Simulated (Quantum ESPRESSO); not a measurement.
A run of Quantum ESPRESSO 7.5 is set up as follows.

Contents of scf.in:

```
&CONTROL
  calculation = 'scf'
  prefix = 'pwscf'
  outdir = './tmp'
  pseudo_dir = './pseudo'
/
&SYSTEM
  ibrav = 0
  nat = 2
  ntyp = 2
  ecutwfc = 84
  nbnd = 15
  occupations = 'smearing'
  smearing = 'fd'
  degauss = 0.00367493
  force_symmorphic = .true.
/
&ELECTRONS
  conv_thr = 4d-10
  electron_maxstep = 120
  mixing_beta = 0.5
/
ATOMIC_SPECIES
As    74.9216 As.upf
Al    26.9815 Al.upf
CELL_PARAMETERS angstrom
   0.0000000000    2.6484560000    2.6484560000
   2.6484560000    0.0000000000    2.6484560000
   2.6484560000    2.6484560000    0.0000000000
ATOMIC_POSITIONS crystal
As     0.0000000000    0.0000000000    0.0000000000
Al     0.5000000000    0.5000000000    0.5000000000
K_POINTS automatic
10 10 10 0 0 0
```

File nscf.in:

```
&CONTROL
  calculation = 'nscf'
  prefix = 'pwscf'
  outdir = './tmp'
  pseudo_dir = './pseudo'
/
&SYSTEM
  ibrav = 0
  nat = 2
  ntyp = 2
  ecutwfc = 84
  nbnd = 159
  occupations = 'smearing'
  smearing = 'fd'
  degauss = 0.00367493
  force_symmorphic = .true.
/
&ELECTRONS
  conv_thr = 1d-08
  diago_full_acc = .true.
  diago_thr_init = 1d-06
/
ATOMIC_SPECIES
As    74.9216 As.upf
Al    26.9815 Al.upf
CELL_PARAMETERS angstrom
   0.0000000000    2.6484560000    2.6484560000
   2.6484560000    0.0000000000    2.6484560000
   2.6484560000    2.6484560000    0.0000000000
ATOMIC_POSITIONS crystal
As     0.0000000000    0.0000000000    0.0000000000
Al     0.5000000000    0.5000000000    0.5000000000
K_POINTS automatic
4 4 4 0 0 0
```

Potentials or basis: PseudoDojo 0.4.1 SR PBEsol standard.

The run is started by

```console
$ OMP_NUM_THREADS=1 pw.x -in scf.in > scf.out
$ OMP_NUM_THREADS=1 pw.x -in nscf.in > nscf.out
```

(1) Predict the band gap on the k mesh, mean-field level.

Results:

(1) none (metal or under the smearing width).

Caveat: the k mesh is coarse (spacing up to 0.51 Å⁻¹), so the values aren't converged.

Run time: a run of the PBEsol single point behind this (2 atoms in its input) needed 72 s of wall time on one thread of Arm Neoverse V2. The host was shared with other jobs, which can slow a run.
